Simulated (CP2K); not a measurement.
# AgAu under changes of volume

One of the cells (17.522 Å³/atom); the others are scaled copies at fixed shape and fractional positions:

```
CELL_PARAMETERS angstrom
2.93517 0.00000 0.00000
-1.46758 2.54193 0.00000
0.00000 0.00000 4.69691
ATOMIC_POSITIONS crystal
Au 0.66667 0.33333 0.00000
Ag 0.00000 0.00000 0.50000
```

The cell comes from a database or a generator and needn't be the stable form of this composition.

- Program: CP2K 2026.2
- Functional: PBEsol
- Potentials or basis: POTENTIAL_UZH Au GTH-PBE-q11, Ag GTH-PBE-q11; TZVP-MOLOPT-PBE-GTH basis
- Density cutoff: 6803 eV
- k mesh: 10 × 10 × 6
- Occupations: fermi-dirac, width 0.05 eV
- Spin: no spin polarisation

| volume (Å³/atom) | energy over the lowest point (meV/atom) | pressure (GPa) |
| --- | --- | --- |
| 16.470 | 16.73 | 7.4 |
| 16.821 | 4.71 | 3.8 |
| 17.171 | 0.00 | 0.7 |
| 17.522 | 1.60 | -2.1 |
| 17.872 | 8.73 | -4.4 |
| 18.223 | ? | ? |
| 18.573 | 36.95 | -8.3 |

What does the run at 18.223 Å³/atom give?

Energy over the lowest point 20.72 meV/atom; pressure -6.5 GPa.

Worked out: A Birch-Murnaghan fit of order 3 (a polynomial in V^(-2/3)) to the other rows has its minimum at 17.25 Å³/atom with B0 = V·E''(V) = 138 GPa and B' = 5.6 at fixed shape and positions, which overstates the stiffness. It gives 20.75 meV/atom at 18.223 Å³/atom, against the run's 20.72, and -dE/dV = -6.5 GPa, against -6.5.

Energies are extrapolated to zero smearing.

Caveats: with these potentials and basis sets, volumes of gold and of layered tellurides can stand 1.5 % and more from those of plane-wave programs; the potentials were made for another functional, which shifts forces and pressure; the basis of atomic orbitals isn't converged, which shifts pressures, moduli and gaps.

Timing: 7 timed runs behind this (PBEsol single point; inputs of 2 atoms) needed 2.5 to 3.7 min of wall time each (median 3 min), on one thread of AMD EPYC 7R43 (Zen 3). Launch command: `OMP_NUM_THREADS=1 cp2k.psmp -i agau_eos.inp -o agau_eos.out`. The hosts were shared, so the times are rough.
